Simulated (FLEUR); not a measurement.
# HfN (Fm-3m) in FLEUR: notebook, part 2 of 2

FLEUR MaX-R8.1 (later development tree). Earlier steps stand in the parts before.

### 3 Equation of state, SCAN, 10.79 Å³/atom (volume scaled by 0.94)

Changes to inp.xml since step 2:

```diff
@@ -6,3 +6,3 @@
    <calculationSetup>
-      <cutoffs Kmax="4.77" Gmax="14.8" GmaxXC="14.8" numbands="0"/>
+      <cutoffs Kmax="4.93" Gmax="15.3" GmaxXC="15.3" numbands="0"/>
       <scfLoop itmax="80" minDistance="0.0001" maxIterBroyd="30" imix="Anderson" alpha="0.05" precondParam="0.0" spinf="2.0" sdNocoIR="T"/>
@@ -27,3 +27,3 @@
       <xi:include xmlns:xi="http://www.w3.org/2001/XInclude" href="sym.xml"> </xi:include>
-      <bulkLattice scale="1.0">
+      <bulkLattice scale="0.9795861087">
          <bravaisMatrix>
@@ -37,3 +37,3 @@
       <species name="Hafnium (Hf)" element="Hf" atomicNumber="72">
-         <mtSphere radius="2.44" gridPoints="807" logIncrement="0.016"/>
+         <mtSphere radius="2.37" gridPoints="807" logIncrement="0.016"/>
          <atomicCutoffs lmax="10" lnonsphr="10"/>
@@ -52,3 +52,3 @@
       <species name="Nitrogen (N)" element="N" atomicNumber="7">
-         <mtSphere radius="1.51" gridPoints="499" logIncrement="0.021"/>
+         <mtSphere radius="1.46" gridPoints="499" logIncrement="0.021"/>
          <atomicCutoffs lmax="8" lnonsphr="8"/>
```

Potentials or basis: all-electron, FLAPW.

The run is started by

```sh
$ inpgen -f crystal.txt -profile fastHighL
$ # inp.xml edited to the form shown
$ fleur_MPI
```

What it wrote:

```text
Welcome to FLEUR        (www.flapw.de)
      MaX-Release 8.1          (www.max-centre.eu)
 func_ids         267         263         267         263
 MetaGGA potential functional detected - V_tau will be computed
 Auxiliary Potential for radial basis: exchange=         117  correlation=         130
The functional 'SCAN exchange of Sun, Ruzsinszky, and Perdew' is an exchange functional, it belongs to the 'MGGA' family and is defined in the reference(s):
[1] J. Sun, A. Ruzsinszky, and J. P. Perdew.,  Phys. Rev. Lett. 115, 036402 (2015)
The functional 'SCAN correlation of Sun, Ruzsinszky, and Perdew' is a correlation functional, it belongs to the 'MGGA' family and is defined in the reference(s):
[1] J. Sun, A. Ruzsinszky, and J. P. Perdew.,  Phys. Rev. Lett. 115, 036402 (2015)
 Using same functional for VXC and EXC

 ========== k-point set info ==========
 Selected k-point list: default-1
 k-point list type: mesh
[... 33 lines left out ...]
[1] J. P. Perdew, K. Burke, and M. Ernzerhof.,  Phys. Rev. Lett. 77, 3865 (1996)
[2] J. P. Perdew, K. Burke, and M. Ernzerhof.,  Phys. Rev. Lett. 78, 1396 (1997)
 Using same functional for VXC and EXC
 Iteration:     3   Distance:      45.85580922 me/bohr^3
The functional 'Hammer, Hansen, and Norskov' is an exchange functional, it belongs to the 'GGA' family and is defined in the reference(s):
[1] B. Hammer, L. B. Hansen, and J. K. Nørskov.,  Phys. Rev. B 59, 7413 (1999)
[... 82 lines left out ...]
The functional 'Hammer, Hansen, and Norskov' is an exchange functional, it belongs to the 'GGA' family and is defined in the reference(s):
[1] B. Hammer, L. B. Hansen, and J. K. Nørskov.,  Phys. Rev. B 59, 7413 (1999)
The functional 'Perdew, Burke & Ernzerhof' is a correlation functional, it belongs to the 'GGA' family and is defined in the reference(s):
[1] J. P. Perdew, K. Burke, and M. Ernzerhof.,  Phys. Rev. Lett. 77, 3865 (1996)
[2] J. P. Perdew, K. Burke, and M. Ernzerhof.,  Phys. Rev. Lett. 78, 1396 (1997)
 Using same functional for VXC and EXC
 Iteration:    16   Distance:       0.00024982 me/bohr^3
The functional 'Hammer, Hansen, and Norskov' is an exchange functional, it belongs to the 'GGA' family and is defined in the reference(s):
[1] B. Hammer, L. B. Hansen, and J. K. Nørskov.,  Phys. Rev. B 59, 7413 (1999)
The functional 'Perdew, Burke & Ernzerhof' is a correlation functional, it belongs to the 'GGA' family and is defined in the reference(s):
[1] J. P. Perdew, K. Burke, and M. Ernzerhof.,  Phys. Rev. Lett. 77, 3865 (1996)
[2] J. P. Perdew, K. Burke, and M. Ernzerhof.,  Phys. Rev. Lett. 78, 1396 (1997)
 Using same functional for VXC and EXC
 Iteration:    17   Distance:       0.00004938 me/bohr^3

 ********************************************************************
 Run finished successfully
 Stop message:
   all done
 ********************************************************************
```

Wall time 39 s (1 thread of Intel Xeon 6975P-C (Granite Rapids), shared host); peak memory 0.08 GiB.

What came out:

```
Free energy                                           : -412316.1177 eV
Band gap on the k mesh                                : none (metal or under the smearing width)
Valence electrons inside the program's atomic spheres : Hf 23.62; N 3.58 (radii Hf 2.37, N 1.46 bohr)
```

Caveat: the meta-GGA is that of a development version, with a GGA for the radial functions and cores and without core tails.

### 4 Equation of state, SCAN, 11.02 Å³/atom (volume scaled by 0.96)

Changes to inp.xml since step 3:

```diff
@@ -27,3 +27,3 @@
       <xi:include xmlns:xi="http://www.w3.org/2001/XInclude" href="sym.xml"> </xi:include>
-      <bulkLattice scale="0.9795861087">
+      <bulkLattice scale="0.9864848297">
          <bravaisMatrix>
```

The run is started by

```sh
$ inpgen -f crystal.txt -profile fastHighL
$ # inp.xml edited to the form shown
$ fleur_MPI
```

It took 36 s on 1 thread of Intel Xeon 6975P-C (Granite Rapids), shared host; peak memory 0.09 GiB.

Results (log left out):

```
Free energy                                           : -412316.1620 eV
Band gap on the k mesh                                : none (metal or under the smearing width)
Valence electrons inside the program's atomic spheres : Hf 23.58; N 3.56 (radii Hf 2.37, N 1.46 bohr)
```

Caveat: the meta-GGA is that of a development version, with a GGA for the radial functions and cores and without core tails.

### 5 Equation of state, SCAN, 11.48 Å³/atom

Changes to inp.xml since step 4:

```diff
@@ -27,3 +27,3 @@
       <xi:include xmlns:xi="http://www.w3.org/2001/XInclude" href="sym.xml"> </xi:include>
-      <bulkLattice scale="0.9864848297">
+      <bulkLattice scale="1.0000000000">
          <bravaisMatrix>
```

The run is started by

```sh
$ inpgen -f crystal.txt -profile fastHighL
$ # inp.xml edited to the form shown
$ fleur_MPI
```

It took 37 s on 1 thread of Intel Xeon 6975P-C (Granite Rapids), shared host; peak memory 0.08 GiB.

It converged, with:

| Item | Value |
| --- | --- |
| Free energy | -412316.1931 eV |
| Band gap on the k mesh | none (metal or under the smearing width) |
| Valence electrons inside the program's atomic spheres | Hf 23.50; N 3.53 (radii Hf 2.37, N 1.46 bohr) |

Caveat: the meta-GGA is that of a development version, with a GGA for the radial functions and cores and without core tails.

### 6 Equation of state, SCAN, 11.94 Å³/atom (volume scaled by 1.04)

Changes to inp.xml since step 5:

```diff
@@ -27,3 +27,3 @@
       <xi:include xmlns:xi="http://www.w3.org/2001/XInclude" href="sym.xml"> </xi:include>
-      <bulkLattice scale="1.0000000000">
+      <bulkLattice scale="1.0131594038">
          <bravaisMatrix>
```

Potentials or basis: all-electron, FLAPW.

The run is started by

```sh
$ inpgen -f crystal.txt -profile fastHighL
$ # inp.xml edited to the form shown
$ fleur_MPI
```

Run time: 37 s. Hardware: 1 thread of Intel Xeon 6975P-C (Granite Rapids), shared host; peak memory 0.08 GiB.

The run converged. Its results:

- Free energy: -412316.1585 eV
- Band gap on the k mesh: none (metal or under the smearing width)
- Valence electrons inside the program's atomic spheres: Hf 23.44; N 3.50 (radii Hf 2.37, N 1.46 bohr)

Caveat: the meta-GGA is that of a development version, with a GGA for the radial functions and cores and without core tails.

### 7 Equation of state, SCAN, 12.17 Å³/atom (volume scaled by 1.06)

Changes to inp.xml since step 6:

```diff
@@ -27,3 +27,3 @@
       <xi:include xmlns:xi="http://www.w3.org/2001/XInclude" href="sym.xml"> </xi:include>
-      <bulkLattice scale="1.0131594038">
+      <bulkLattice scale="1.0196128224">
          <bravaisMatrix>
```

The run is started by

```sh
$ inpgen -f crystal.txt -profile fastHighL
$ # inp.xml edited to the form shown
$ fleur_MPI
```

It took 39 s on 1 thread of Intel Xeon 6975P-C (Granite Rapids), shared host; peak memory 0.08 GiB.

The run converged. Its results:

| Property | Result |
| --- | --- |
| Free energy | -412316.1212 eV |
| Band gap on the k mesh | none (metal or under the smearing width) |
| Valence electrons inside the program's atomic spheres | Hf 23.41; N 3.49 (radii Hf 2.37, N 1.46 bohr) |

Caveat: the meta-GGA is that of a development version, with a GGA for the radial functions and cores and without core tails.

### 8 Equation of state, SCAN

Potentials or basis: all-electron, FLAPW.

This step only gathers the single runs of the series.

What came out:

| Item | Value |
| --- | --- |
| Equilibrium volume | 11.45 Å³/atom |
| Bulk modulus | 286 GPa |

Energy against volume, from the lowest point:
```csv
volume (Å³/atom),energy (meV/atom)
10.793,37.66
11.023,15.51
11.482,0.00
11.941,17.29
12.171,35.95
```

Caveat: the meta-GGA is that of a development version, with a GGA for the radial functions and cores and without core tails. The run has no spin-orbit coupling, so splittings on Hf are missing.
